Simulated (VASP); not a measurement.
# AlAs: relaxation of the cell

AlAs, F-43m (no. 216), 2 atoms in the cell. LDA; PAW potentials As, Al (LDA set).

## Input

INCAR.step1:
```
ALGO = Normal
EDIFF = 1E-8
EDIFFG = -0.005
ENCUT = 430
GGA = CA
IBRION = 2
ISIF = 3
ISMEAR = 0
KPAR = 2
LASPH = T
LCHARG = F
LREAL = F
LWAVE = F
NELM = 120
NSW = 60
PREC = Accurate
SIGMA = 0.02
```

INCAR.step2, as INCAR.step1 but for:
```
- EDIFFG = -0.005
- IBRION = 2
+ EDIFFG = -0.001
+ IBRION = 1
```

KPOINTS:
```
k-points
0
Gamma
  10 10 10
```

POSCAR.step1:
```
AlAs
1.0
    0.0000000000      2.8304000000      2.8304000000
    2.8304000000      0.0000000000      2.8304000000
    2.8304000000      2.8304000000      0.0000000000
As Al
1 1
Direct
    0.7500000000      0.7500000000      0.7500000000
    0.0000000000      0.0000000000      0.0000000000
```

Commands (each step's output is kept before the next begins):
```
cat potpaw_LDA.64/As/POTCAR potpaw_LDA.64/Al/POTCAR > POTCAR
cp INCAR.step1 INCAR
cp POSCAR.step1 POSCAR
mpirun -np 2 vasp_std > vasp.out
cp CONTCAR POSCAR
cp INCAR.step2 INCAR
mpirun -np 2 vasp_std > vasp.out
```

## Result

- Volume (A^3): 44.792
- Pressure left (GPa): 0.00
- Ionic steps: 4
- SCF steps in all: 42

Ionic steps (each pass sets up its plane waves anew for its first cell):

| Pass | Step | Energy (eV) | Volume (A^3/atom) | Pressure (GPa) | SCF steps |
|---|---|---|---|---|---|
| 1 | 1 | -10.51407 | 22.6748 | -0.91 | 14 |
| 1 | 2 | -10.51524 | 22.2536 | 0.49 | 8 |
| 1 | 3 | -10.51567 | 22.3960 | -0.00 | 6 |
| 2 | 4 | -10.51562 | 22.3960 | -0.00 | 14 |

The volume after each pass is 22.3960, 22.3960 A^3/atom.

VASP 6.6.1 took 24 s on 2 cores (Intel Xeon 6975P-C (Granite Rapids)), a shared host.
